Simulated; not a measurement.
The system is MnBr2.

```
Br Mn
1.0
     3.82000    0.00000    0.00000
    -1.91000    3.30822    0.00000
     0.00000    0.00000    6.19000
Br Mn
2 1
Direct
  0.66667 0.33333 0.75000
  0.33333 0.66667 0.25000
  0.00000 0.00000 0.00000
```

Program: an electronic-structure code. Alike in all runs: task band structure; potentials or basis all-electron LAPW, scalar-relativistic; spin collinear, ferromagnetic start; cell as given; k mesh 8 × 8 × 5; cutoff (eV) 216; smearing fermi-dirac 0.05 eV; basis error allowed 0.002 eV/atom.

Order these runs on this cell by their band gap on the k mesh, lowest first.
A. level r2SCAN
B. level PBEsol
C. level LDA

C (1.10 eV), B (1.36 eV), A (2.53 eV).

Cost: 3 timed runs behind this (inputs of 3 atoms) took 16 to 22 s of wall time each, on 4 threads of Arm Neoverse V2. The hosts were shared with other jobs. The program was a development build.
